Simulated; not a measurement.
**BaPbO3: the cell at several levels of theory**

The task here is to estimate one member of a computed series from the others.

Program: an electronic-structure code. PAW datasets, plane waves, zero pressure. Calculated at 0 K for a non-magnetic cell.

**Starting point**

It is orthorhombic, Imma (No. 74); a = 6.007 Å, b = 8.476 Å, c = 6.063 Å in the conventional setting, 15.43 Å³ an atom. Near Ba stand 7 O at 2.72–3.02 Å; near Pb stand 6 O at 2.14–2.15 Å; near O stand 2 Pb at 2.15 Å and 2 Ba at 2.82 Å; near O stand 2 Pb at 2.14 Å and 3 Ba at 2.72–3.02 Å.

As a file:

```cif
data_structure
_symmetry_space_group_name_H-M 'Imma'
_symmetry_Int_Tables_number 74
_cell_length_a 6.0070
_cell_length_b 8.4760
_cell_length_c 6.0630
_cell_angle_alpha 90.000
_cell_angle_beta 90.000
_cell_angle_gamma 90.000
_cell_volume 308.70
loop_
_atom_site_label
_atom_site_type_symbol
_atom_site_symmetry_multiplicity
_atom_site_Wyckoff_symbol
_atom_site_fract_x
_atom_site_fract_y
_atom_site_fract_z
_atom_site_occupancy
Ba1 Ba 4 e 0.50000 0.75000 0.49670 1
Pb1 Pb 4 b 0.00000 0.00000 0.50000 1
O1 O 8 g 0.25000 0.96870 0.25000 1
O2 O 4 e 0.00000 0.25000 0.44530 1
```

The first run:

Contents of input.yaml:

```yaml
crystal:
  lattice:
    - [-3.0035, 4.238, 3.0315]
    - [3.0035, -4.238, 3.0315]
    - [3.0035, 4.238, -3.0315]
  atoms:
    - { symbol: Ba, position: [0.2467, 0.9967, 0.25] }
    - { symbol: Ba, position: [0.7533, 0.0033, 0.75] }
    - { symbol: Pb, position: [0.5, 0.5, 0.0] }
    - { symbol: Pb, position: [0.0, 0.5, 0.5] }
    - { symbol: O, position: [0.2187, 0.5, 0.2187] }
    - { symbol: O, position: [0.7813, 0.0, 0.2813] }
    - { symbol: O, position: [0.7813, 0.5, 0.7813] }
    - { symbol: O, position: [0.2187, 0.0, 0.7187] }
    - { symbol: O, position: [0.6953, 0.4453, 0.25] }
    - { symbol: O, position: [0.3047, 0.5547, 0.75] }
kpoints:
  mp_grid: { grid: [6, 6, 6] }
hamiltonian:
  xc: pbe
scf:
  occupations: { method: fermi_dirac, width: 0.02 }
relax:
  f_tol: 0.005
  cell: {}
output:
  write_density: true
  write_potential: true
  elf: true
  volumetric_format: npy
```

Command:

```bash
> dft run input.yaml --threads 4 --pin off --max-ram 7372MiB --backend cpu --events-out ev --progress --plain --runs-dir out
```

Among the steps run: Relaxation with PBE; Relaxing with r2SCAN; Relaxation with PBEsol; Relaxing with LDA.

One table of the session follows, with a row left open; its other results are not shown here.

```
 level  a (Å)  b (Å)  c (Å)  volume (Å³/atom)
   PBE      ?      ?      ?                 ?
r2SCAN  6.046  8.536  6.118            15.787
PBEsol  6.022  8.514  6.111            15.666
   LDA  5.956  8.421  6.053            15.177
```

**Question.** Estimate the row for PBE.

**Answer.** a (Å): 6.118; b (Å): 8.652; c (Å): 6.199; volume (Å³/atom): 16.406. In the column «a (Å)» it is the highest.

Caveats from the session: The calculation is for a static lattice, without the thermal expansion and zero-point motion that a deposited cell holds.

Wall times with 10 atoms in the input: LDA relaxation, 42 s; PBE relaxation, 44 s; PBEsol relaxation, 45 s; r2SCAN relaxation, 54 s. They ran on 4 threads of Arm Neoverse V2. This isn't a like-for-like benchmark. The hosts were shared with other jobs. The program was a development build.
